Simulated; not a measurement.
**A table of calculated 11B parameters**

The numbers come from a DFT calculation (r2SCAN, plane waves and PAW, scalar-relativistic, 500 eV cutoff). Q = 40.59 mb (Pyykkö 2018), I = 3/2. The cells come from the COD and the Materials Project (computed, not necessarily observed phases), with the atoms as given or relaxed (PBE, cell held). Forces reach 0.3 eV/Å in them. Spin–orbit coupling is left out, which moves gradients at and beside heavy atoms (La) by some per cent and at some sites by far more. At most two sites a crystal are listed; metals, magnetic cells and gradients under 0.03 × 10²¹ V/m² (0.12 where the gap is under 1 eV) that symmetry doesn't force to zero are left out, and those under about 0.1 are uncertain even in sign.

| crystal | space group | first shell of B | C_Q (MHz) | η |
| --- | --- | --- | --- | --- |
| Li3BN2 | P2_1/c | 2 N at 1.33–1.34 Å, angle 179°; also 12 Li at 2.39–3.23 Å | ? | ? |
| LaSc3B4O12 | C2/c | 3 O at 1.37–1.38 Å | 2.69 | 0.07 |
| LaSc3B4O12 | C2/c | 3 O at 1.38 Å | 2.72 | 0.04 |
| Sr3B2S6 | C2/c | 3 S at 1.82–1.84 Å | 2.52 | 0.05 |
| MgB2H8 | P-4n2 | 4 H at 1.22 Å | ? | ? |
| Rb3B12H12I | R-3m | 1 H at 1.21 Å, 5 B at 1.78 Å | -0.633 | 0.01 |
| Rb3B12H12I | R-3m | 1 H at 1.20 Å, 5 B at 1.78 Å | -0.724 | 0.02 |

Question: Estimate the withheld values.

Answer: Li3BN2 (2 N at 1.33–1.34 Å, angle 179°; also 12 Li at 2.39–3.23 Å): C_Q = -3.53 MHz, η = 0.02; MgB2H8 (4 H at 1.22 Å): C_Q = 0.347 MHz, η = 0.09.

By the number of first neighbours, |C_Q| spans 2.5 to 2.7 MHz with 3, 0.63 to 0.72 MHz with 6.

Cost: 5 timed runs behind this (inputs of 22 to 40 atoms) took 16 s to 2.2 min of wall time each (median 52 s), on one thread of AMD EPYC 7R13 (Zen 3) or Intel Xeon 6975P-C (Granite Rapids). Launch command of the longest: `dft run input.yaml --threads 1 --pin off --max-ram 3072MiB --backend cpu --events-out ev --progress --plain --runs-dir out`. The hosts were shared with other jobs. The program was a development build.
